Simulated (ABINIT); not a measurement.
Here is an ABINIT 10.8.3 (patched build) calculation.

File run.abi:

```
ndtset 2

pp_dirpath "./"
pseudos "O.LDA_PW-JTH.xml, Li.LDA_PW-JTH.xml"

acell 6.2184632232 6.2184632232 6.2184632232
rprim
     0.0000000000     0.7071067812     0.7071067812
     0.7071067812     0.0000000000     0.7071067812
     0.7071067812     0.7071067812     0.0000000000
ntypat 2
znucl 8 3
natom 3
typat 1 2 2
xred
     0.0000000000     0.0000000000     0.0000000000
     0.2500000000     0.2500000000     0.2500000000
     0.7500000000     0.7500000000     0.7500000000

ecut 23.0
pawecutdg 45.0

ixc 7

occopt 3
tsmear 0.05 eV

nstep 100

iomode 3
prtwf 0
prteig 0
prtebands 0
enunit 1
prtden1 1

kptopt1 1
ngkpt1 10 10 10
nshiftk1 1
shiftk1 0.0 0.0 0.0
nband1 10
tolvrs1 1.0e-9

iscf2 -2
getden2 1
nband2 16
nbdbuf2 4
tolwfr2 1.0e-11
kptopt2 -9
ndivsm2 6
prteig2 1
kptbounds2
     0.0000000000     0.0000000000     0.0000000000
     0.5000000000     0.0000000000     0.5000000000
     0.5000000000     0.2500000000     0.7500000000
     0.3750000000     0.3750000000     0.7500000000
     0.0000000000     0.0000000000     0.0000000000
     0.5000000000     0.5000000000     0.5000000000
     0.6250000000     0.2500000000     0.6250000000
     0.5000000000     0.2500000000     0.7500000000
     0.5000000000     0.5000000000     0.5000000000
     0.3750000000     0.3750000000     0.7500000000
```

Potentials or basis: JTH PAW LDA v2.0.

Launch:

```console
$ abinit run.abi > log 2>&1
```

Q: What does it give for the band gap along the path?

A: 4.75 eV, indirect (least direct gap 5.06 eV).

Q: Predict the pressure.

A: -8.0 GPa.

Levels at the corners of the path, in eV from the valence-band top:
```csv
point,band 3,band 4,band 5,band 6,band 7,band 8,band 9,band 10
Γ,-15.10,0.00,0.00,0.00,5.06,11.45,11.45,11.45
X,-14.84,-1.59,-1.40,-1.40,4.75,13.05,13.05,14.26
W,-14.83,-1.85,-1.49,-1.49,6.96,10.00,13.64,13.64
K,-14.83,-2.03,-1.51,-1.10,6.32,11.18,12.85,13.87
Γ,-15.10,0.00,0.00,0.00,5.06,11.45,11.45,11.45
L,-14.88,-2.77,-0.45,-0.45,8.94,9.43,11.66,11.66
U,-14.83,-2.03,-1.51,-1.10,6.32,11.18,12.85,13.87
W,-14.83,-1.85,-1.49,-1.49,6.96,10.00,13.64,13.64
L,-14.88,-2.77,-0.45,-0.45,8.94,9.43,11.66,11.66
K,-14.83,-2.03,-1.51,-1.10,6.32,11.18,12.85,13.87
```

Cost: the LDA band structure behind this (3 atoms in its input) needed 29 s (wall time) on one thread of Arm Neoverse V2. The host was shared, so the time is rough.
